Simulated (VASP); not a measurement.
Crystal: BaSn5.

```
Ba Sn
1.0
     5.38735    0.00000    0.00000
    -2.69367    4.66558    0.00000
     0.00000    0.00000    7.31306
Ba Sn
1 5
Direct
  0.00000 0.00000 0.50000
  0.66667 0.33333 0.79599
  0.00000 0.00000 0.00000
  0.66667 0.33333 0.20401
  0.33333 0.66667 0.20401
  0.33333 0.66667 0.79599
```

The cell is a database's computed one.

| Property | Result |
| --- | --- |
| Program | VASP 6.6.1 |
| Task | relaxation of cell and atoms |
| Functional | PBEsol |
| Potentials or basis | VASP PAW PBE potentials, release 64 (Ba_sv, Sn_d) |
| Cutoff | 600 eV |
| k mesh | 9 × 9 × 5 |
| Occupations | methfessel-paxton, width 0.1 eV |
| Spin | no spin polarisation |

At the start: pressure -1.7 GPa; volume 30.64 Å³/atom.

Question: Where does the relaxation end?

Answer: Over 9 steps the energy falls by 9.8 meV/atom and the volume is 29.17 Å³/atom (-4.8 %); space group P6/mmm (No. 191, to 0.05 Å).

Step by step:
```csv
step,energy change (eV),largest force (eV/Å),pressure (GPa),volume (Å³)
1,0.0000,0.0553,-1.74,183.81
2,-0.0419,0.1943,0.44,175.08
3,-0.0440,0.1448,0.03,176.57
4,-0.0486,0.1266,0.02,176.25
5,-0.0570,0.0718,0.02,175.29
6,-0.0464,0.0380,0.12,173.32
7,-0.0578,0.0533,0.05,174.87
8,-0.0581,0.0377,-0.12,175.15
9,-0.0586,0.0030,-0.03,175.02
```

Final structure:
```cif
data_structure
_symmetry_space_group_name_H-M 'P 1'
_symmetry_Int_Tables_number 1
_cell_length_a 5.3477
_cell_length_b 5.3477
_cell_length_c 7.0669
_cell_angle_alpha 90.000
_cell_angle_beta 90.000
_cell_angle_gamma 120.000
_cell_volume 175.02
loop_
_atom_site_label
_atom_site_type_symbol
_atom_site_fract_x
_atom_site_fract_y
_atom_site_fract_z
_atom_site_occupancy
Ba1 Ba 0.00000 0.00000 0.50000 1
Sn1 Sn 0.66667 0.33333 0.79094 1
Sn2 Sn 0.00000 0.00000 0.00000 1
Sn3 Sn 0.66667 0.33333 0.20906 1
Sn4 Sn 0.33333 0.66667 0.20906 1
Sn5 Sn 0.33333 0.66667 0.79094 1
```

Caveat: the PAW data sets were made with another functional, which shifts forces and pressure a little.

The PBEsol cell relaxation behind this (6 atoms in its input) took 6.6 min (wall time) on 4 MPI ranks of Intel Xeon 6975P-C (Granite Rapids). Command: `mpirun -np 4 vasp_std > vasp.out`. The host was shared with other jobs.
